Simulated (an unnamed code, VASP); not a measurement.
## ScHO2 in VASP and in the unnamed code

```
Sc O H
1.0
     3.40191    0.00000    0.00000
     0.60276    3.81033    0.00000
     1.04411    0.34345    7.08719
Sc O H
2 4 2
Cartesian
  2.3074 3.1850 2.1623
  2.8108 0.9891 4.8521
  3.9231 3.2791 1.1568
  1.2741 0.9015 5.9112
  3.4021 2.8612 4.0466
  1.5661 1.2443 3.0435
  1.1580 0.4670 6.9084
  0.8335 1.9375 3.4526
```

Change from the starting cell: atoms moved at random, drawn with an rms of 0.05 Å.

Alike in both runs: task single point; functional PBE; k mesh 8 × 7 × 4; occupations fermi-dirac, width 0.05 eV; no spin polarisation.

|  | VASP | unnamed code |
| --- | --- | --- |
| version | VASP 6.6.1 | unnamed code |
| potentials or method | VASP PAW PBE potentials, release 64 (Sc_sv, O, H) | unnamed-code PAW |
| plane-wave cutoff (eV) | 520 | 420 |
| valence electrons in the cell | 48 | 48 |

```csv
,VASP,unnamed code,unnamed code less VASP
gap on the k mesh at the Fermi level (eV),4.61,4.63,+0.016
least direct gap on the mesh (eV),4.71,4.73,+0.015
pressure (GPa),1.6,1.0,-0.67
largest component of the traceless stress (GPa),3.62,3.44,-0.177
rms of the force components (eV/Å),0.709,0.685,-0.0240
```

Atom by atom the forces differ by 0.044 eV/Å (rms over components).

Caveats: an odd mesh through Γ misses points on the zone boundary, where band edges often lie (VASP); odd divisions of the mesh miss points on the zone boundary, where band edges often lie, so the gap on the mesh can be too wide (unnamed code); the pressure holds a Pulay correction of +0.6 GPa for the finite cutoff (unnamed code).

Run times:

- unnamed code: 5.8 s of wall time on 4 threads of an Arm Neoverse V2, started by `dft run input.yaml --threads 4 --pin off --max-ram 10240MiB --backend cpu --events-out ev --progress --plain --runs-dir out`.

Each time is that of a single run on a shared host, so it is rough. A time includes anything else that the run computed. The unnamed code was a development build.
